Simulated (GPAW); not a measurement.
# MnNi3 (Pm-3m) in GPAW: notebook, part 2 of 2

GPAW 26.7.0. Earlier steps stand in the parts before.

### Step 3. Equation of state, LDA, collinear spin, ferromagnetic start

run.py reads:

```python
from ase import Atoms
from ase.eos import EquationOfState
from ase.io import Trajectory
from ase.units import GPa
from gpaw import GPAW, PW

atoms = Atoms(['Ni', 'Ni', 'Ni', 'Mn'],
              cell=[[3.593, 0.0, 0.0],
                    [0.0, 3.593, 0.0],
                    [0.0, 0.0, 3.593]],
              scaled_positions=[[0.5, 0.5, 0.0],
                                [0.5, 0.0, 0.5],
                                [0.0, 0.5, 0.5],
                                [0.0, 0.0, 0.0]],
              pbc=True)
atoms.set_initial_magnetic_moments([1.0, 1.0, 1.0, 4.0])

traj = Trajectory('eos.traj', 'w')
volumes, energies = [], []
for x in [0.94, 0.96, 0.98, 1.0, 1.02, 1.04, 1.06]:
    a = atoms.copy()
    a.set_cell(atoms.cell * x**(1 / 3), scale_atoms=True)
    calc = GPAW(mode=PW(600),
                xc='LDA',
                kpts={'size': (6, 6, 6), 'gamma': True},
                occupations={'name': 'fermi-dirac', 'width': 0.05},
                nbands=54,
                convergence={'density': 1e-05, 'energy': 1e-05},
                maxiter=150,
                txt=f'eos-{x:.2f}.txt')
    a.calc = calc
    energies.append(a.get_potential_energy(force_consistent=True))
    volumes.append(a.get_volume())
    p = -a.get_stress()[:3].mean() / GPa
    calc.write(f'eos-{x:.2f}.gpw')
    traj.write(a)
    print(f'{x:.2f} {volumes[-1]:10.4f} A^3 {energies[-1]:14.6f} eV {p:9.3f} GPa', flush=True)

v0, e0, B = EquationOfState(volumes, energies, eos='birchmurnaghan').fit()
print(f'V0 = {v0:.4f} A^3, E0 = {e0:.6f} eV, B0 = {B / GPa:.2f} GPa')
```

Potentials or basis: the program's PAW data sets (release 1.2.1) made for this functional, pw.

Command:

```bash
$ OMP_NUM_THREADS=1 python run.py
```

The log of the run:

```text
__  _  _
 | _ |_)|_||  |
 |__||  | ||/\| - 26.7.0

Input parameters:
  mode=PW(ecut=600.0),
  convergence={'density': 1e-05, 'energy': 1e-05},
  kpts=MonkhorstPack(size=(6, 6, 6), gamma=True),
  maxiter=150,
  nbands=54,
  occupations=Occupations(name='fermi-dirac', width=0.05),
  xc=XC(name='LDA')

Diagonalizing LCAO Hamiltonian
Converting LCAO to pw mode
   .--------.
  /|        |
 * |        |
 |Ni        |
 | .-Ni-----.
 |/   Ni   /
 Mn-------*

Atoms  # Å, Bohr magnetons
|   | symbol |        x |        y |        z |    initial magnetic moments |
|---|--------|----------|----------|----------|-----------------------------|
| 0 |     Ni | 1.759826 | 1.759826 | 0.000000 | ( 0.0000,  0.0000,  1.0000) |
| 1 |     Ni | 1.759826 | 0.000000 | 1.759826 | ( 0.0000,  0.0000,  1.0000) |
| 2 |     Ni | 0.000000 | 1.759826 | 1.759826 | ( 0.0000,  0.0000,  1.0000) |
[... 224 lines left out ...]
  Free energy:     -36.311544
  Extrapolated:    -36.288258

dipole moment: (-15.304813, -15.304813, -15.304813)  # |e|*Ang

Total magnetic moment: (0.000000, 0.000000, 4.125155)

Local magnetic moments
|        x |        y |        z |
|----------|----------|----------|
| 0.000000 | 0.000000 | 0.417158 |  # Ni   0
| 0.000000 | 0.000000 | 0.417158 |  # Ni   1
| 0.000000 | 0.000000 | 0.417158 |  # Ni   2
| 0.000000 | 0.000000 | 2.832003 |  # Mn   3

Fermi level: 8.669
Eigenvalues  # (at kpt = [0.000, 0.000, 0.000])
| band index |      eig [eV] | occ [0-1] |      eig [eV] | occ [0-1] |
|------------|---------------|-----------|---------------|-----------|
|          0 |       -71.053 |     1.000 |       -67.987 |     1.000 |
|        ... |               |           |               |           |
|         20 |         6.359 |     1.000 |         7.045 |     1.000 |
|         21 |         6.359 |     1.000 |         7.045 |     1.000 |
|         22 |         6.359 |     1.000 |         7.045 |     1.000 |
|         23 |         7.586 |     1.000 |         8.164 |     1.000 |
|         24 |         7.586 |     1.000 |         8.164 |     1.000 |
|         25 |         8.159 |     1.000 |         8.693 |     0.378 |
[... 8 lines left out ...]
|         34 |        11.020 |     0.000 |        11.228 |     0.000 |
|         35 |        11.020 |     0.000 |        11.228 |     0.000 |
|        ... |               |           |               |           |
|         53 |        35.834 |     0.000 |        36.081 |     0.000 |

No gap
No difference between direct/indirect transitions

Stress tensor  # eV/Ang^3
|        x |        y |        z |
|----------|----------|----------|
| 0.063171 | 0.000000 | 0.000000 |
| 0.000000 | 0.063171 | 0.000000 |
| 0.000000 | 0.000000 | 0.063171 |

# Writing to eos-0.94.gpw (mode='')
```

stdout:

```text
0.94    43.6013 A^3     -36.311544 eV   -10.121 GPa
0.96    44.5290 A^3     -36.242467 eV   -13.713 GPa
0.98    45.4567 A^3     -36.153956 eV   -16.865 GPa
1.00    46.3844 A^3     -36.048176 eV   -19.676 GPa
1.02    47.3121 A^3     -35.927063 eV   -22.168 GPa
1.04    48.2397 A^3     -35.792412 eV   -24.355 GPa
1.06    49.1674 A^3     -35.645879 eV   -26.264 GPa
<dir> UserWarning: The minimum volume of your fit is not in your volumes.  You may not have a minimum in your dataset!
  warnings.warn(
V0 = 41.4606 A^3, E0 = -36.382157 eV, B0 = 224.26 GPa
```

eos-0.98.txt:

```text
SCF iterations
|iter     | |      energy | eigst |  dens |  magmom |
|---------|-|-------------|-------|-------|---------|
|iter:   1| |  -35.837802 | +0.53 |       |  +7.0076|
|iter:   2| |  -35.721839 | -1.38 | -1.13 |  +6.8753|
|iter:   3| |  -35.775794 | -3.18 | -1.41 |  +6.7270|
|iter:   4| |  -36.141854 | -2.53 | -1.44 |  +5.2608|
|iter:   5| |  -36.100532 | -2.69 | -1.81 |  +4.2043|
[... 59 lines left out ...]
|        ... |               |           |               |           |
|         53 |        34.622 |     0.000 |        34.883 |     0.000 |

No gap
No difference between direct/indirect transitions

Stress tensor  # eV/Ang^3
|         x |         y |        z |
|-----------|-----------|----------|
|  0.105261 | -0.000000 | 0.000000 |
| -0.000000 |  0.105261 | 0.000000 |
|  0.000000 |  0.000000 | 0.105261 |

# Writing to eos-0.98.gpw (mode='')
```

Results:

```yaml
Equilibrium_volume: "10.37 Å³/atom (rough: see the caveat)"
Bulk_modulus: 224 GPa (rough)
```

Energy against volume, from the lowest point:
```tsv
volume (Å³/atom)	energy (meV/atom)
10.900	0.00
11.132	17.27
11.364	39.40
11.596	65.84
11.828	96.12
12.060	129.78
12.292	166.42
```

Caveat: the minimum lies near or beyond the end of the volumes run; the stock nickel data set gives pressures a few GPa off other programs.

### Step 4. Equation of state, r2SCAN, collinear spin, ferromagnetic start

run.py: that of step 3 with these lines changed.

```diff
@@ -23,3 +23,3 @@
     calc = GPAW(mode=PW(600),
-                xc='LDA',
+                xc='MGGA_X_R2SCAN+MGGA_C_R2SCAN',
                 kpts={'size': (6, 6, 6), 'gamma': True},
```

Potentials or basis: GPAW PAW data sets (gpaw-data 1.2.1), pw.

Command:

```bash
$ OMP_NUM_THREADS=1 python run.py
```

Results (log left out):

- Equilibrium volume: 11.36 Å³/atom (rough: see the caveat)
- Bulk modulus: 184 GPa (rough)

Energy against volume, from the lowest point:
```
volume (Å³/atom)  energy (meV/atom)
          10.900              11.32
          11.132               2.63
          11.364               0.00
          11.596               2.77
          11.828              10.42
          12.060              22.49
          12.292              38.53
```

Caveat: the stock nickel data set gives pressures a few GPa off other programs; the PAW data sets were made with another functional, which shifts forces and pressure a little.

### Step 5. For comparison

An earlier run on the cell as given: functional PBEsol; potentials or basis PAW data sets generated in the run's folder for this functional; cutoff 600 eV; basis pw; k mesh 7 × 7 × 7; occupations fermi-dirac, width 0.05 eV; collinear spin, ferromagnetic start; starting moments [1.0, 1.0, 1.0, 4.0] μB.

* Pressure: -11.6 GPa
* Band gap on the k mesh: none (metal or under the smearing width)
* Net moment: 4.77 μB per cell
* Site moments: Ni +0.55; Mn +3.13 μB

### Step 6. The runs side by side

```tsv
task	level	potentials or basis	k mesh	band path	band points	pressure (GPa)	moment (μB)
band structure	PBEsol	PAW data sets generated in the run's folder for this functional, pw	6 × 6 × 6	GXMGRX,MR	100	-11.3	4.76
equation of state	LDA	the program's PAW data sets (release 1.2.1) made for this functional, pw	6 × 6 × 6	-	-	-	-
equation of state	r2SCAN	GPAW PAW data sets (gpaw-data 1.2.1), pw	6 × 6 × 6	-	-	-	-
single point	PBEsol	PAW data sets generated in the run's folder for this functional, pw	7 × 7 × 7	-	-	-11.6	4.77
```

Alike in all rows: spin collinear, ferromagnetic start; cell as given; cutoff (eV) 600; smearing fermi-dirac 0.05 eV.

Caveats: the stock nickel data set gives pressures a few GPa off other programs; the minimum lies near or beyond the end of the volumes run (some runs); the PAW data sets were made with another functional, which shifts forces and pressure a little (some runs).

Total energies depend on the potentials used, so only differences within one code and one set of settings carry meaning.
